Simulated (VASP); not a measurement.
The system is AgI (Iodargyrite).

```
CELL_PARAMETERS angstrom
4.59000 0.00000 0.00000
-2.29500 3.97506 0.00000
0.00000 0.00000 7.52000
ATOMIC_POSITIONS crystal
I 0.33333 0.66667 0.50000
I 0.66667 0.33333 0.00000
Ag 0.33333 0.66667 0.13000
Ag 0.66667 0.33333 0.63000
```

Base run:

```yaml
Program: VASP 6.6.1
Functional: PBEsol
Potentials_or_basis: VASP PAW PBE potentials, release 64 (I, Ag)
Cutoff: 520 eV
k_mesh: 8 × 8 × 4
Occupations: gaussian, width 0.02 eV
Spin: no spin polarisation
```

Its results: band gap on the k mesh 1.24 eV, direct; pressure -0.8 GPa; largest force 0.079 eV/Å.

Question: The run is repeated on the same cell with these changes: functional from PBEsol to LDA; potentials or basis from VASP PAW PBE potentials, release 64 (I, Ag) to VASP PAW LDA potentials, release 64 (I, Ag). What comes out?

Answer: Band gap on the k mesh 1.12 eV, direct; pressure -2.4 GPa; largest force 0.077 eV/Å.

Caveats: spin-orbit coupling is left out, which moves the levels of the heavy elements; the PAW data sets were made with another functional, which shifts forces and pressure a little (some runs).

Wall-clock times with 4 atoms in the input: PBEsol band structure, 5.5 min; LDA band structure, 5.7 min. They ran on one MPI rank of AMD EPYC 7R13 (Zen 3). Launch command: `mpirun -np 1 vasp_std > vasp.out`. Each time covers all that its run computed. The hosts were shared with other jobs.
